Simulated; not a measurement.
Relaxed bulk CdHgTe$_{2}$, space group R3m (No. 160):

```
Cd Hg Te
1.0
     2.29951    1.32762    7.49501
    -2.29951    1.32762    7.49501
     0.00000   -2.65524    7.49501
Cd Hg Te
1 1 2
Direct
  0.99974 0.99974 0.99974
  0.49996 0.49996 0.49996
  0.12489 0.12489 0.12489
  0.62541 0.62541 0.62541
```

Miller indices refer to the conventional cell of R3m (No. 160), a = 4.599 Å, b = 4.599 Å, c = 22.485 Å, α = 90.00°, β = 90.00°, γ = 120.00°.

Consider the (001) slab of 8 planes, 12.2 Å thick with 15 Å of vacuum as cut; outer planes Te (top) and Cd (bottom), all atoms relaxed.

These are results of DFT PBEsol, scalar-relativistic, plane waves, PAW, not measurements. Cutoff 420 eV; k points 9×9×1 on the computed 8-atom cell (Γ-centred); Gaussian smearing, width 0.10 eV; no spin polarisation. A dipole correction removes the field between periodic images along c.

The thin slab has a gap of 0.20 eV, which the bulk, a metal, lacks. The slab's inner planes relax by over 3 % too, so it holds no bulk-like region.

(1) Give the surface energy (mean of both faces).

(2) Estimate the dipole of the slab along +c, per cell.

(3) The top two planes lie 0.939 Å apart in the bulk. How does relaxation change this?

With no bulk-like middle, the error of these values can't be bounded. Other terminations of this plane can be more stable.

Spin-orbit coupling is left out, which matters for the bands of heavy elements. CdHgTe2 comes from a database of computed cells and wasn't matched to a measured crystal. An odd k mesh misses the midpoints of the zone's edges, so a slab's gap and band edges read on it can be off. Gaps are read on the k points sampled, so a band crossing between them can be missed.

## Answers

(1) 0.56 J/m².

(2) -0.29 e·Å.

(3) The spacing becomes 0.849 Å (-9.6 %).

γ = (E_slab − N·E_bulk)/2A = 1.275 eV / (2 × 18.32 Å²) = 34.8 meV/Å² = 0.56 J/m², with N = 8 atoms. The top two spacings change in opposite senses (-9.6 and +6.1 %). The faces differ by 2.91 eV because the slab carries a dipole: a dipole layer of p per area A shifts the vacuum level by e·p/(ε0·A) = 180.95 V·Å × 0.2942 e·Å / 18.32 Å² = 2.91 eV.

The negative dipole fits a Te face richer in electrons than the Cd face, as expected from electronegativity for a polar stack of cation and anion planes. At the top, the buckled Te-Hg bilayer flattens while the spacing beneath it, spanned by Hg-Te bonds along the normal, widens. This suggests that Hg moves towards a more planar environment and weakens its bond to the Te below; a flatter bilayer also carries a smaller ionic dipole.

The metallic bulk is at odds with the known behaviour of mercury cadmium telluride, which is a semiconductor near equal Cd and Hg content. The semilocal functional probably places the Hg s-derived conduction band too low against the Te p states. The 0.20 eV slab gap doesn't correct this: confinement and charge transfer between the polar faces could both open it, and the data don't separate them. Nor can the mean surface energy be split between the Te and Cd faces, so it doesn't show which is the more stable.

Wall time of the runs, where recorded: PBEsol single point (2 runs, 4 to 8 atoms), 13 to 17 s each; PBEsol relaxation (8 atoms), 80 s; PBEsol cell relaxation (4 atoms), 2.3 min. They ran on 4 threads of Arm Neoverse V2. Launch command: `dft run input.yaml --threads 4 --pin off --max-ram 9216MiB --backend cpu --events-out ev --progress --plain --runs-dir out`. This isn't a like-for-like benchmark. The hosts were shared, so the times are rough. The program was a development build.
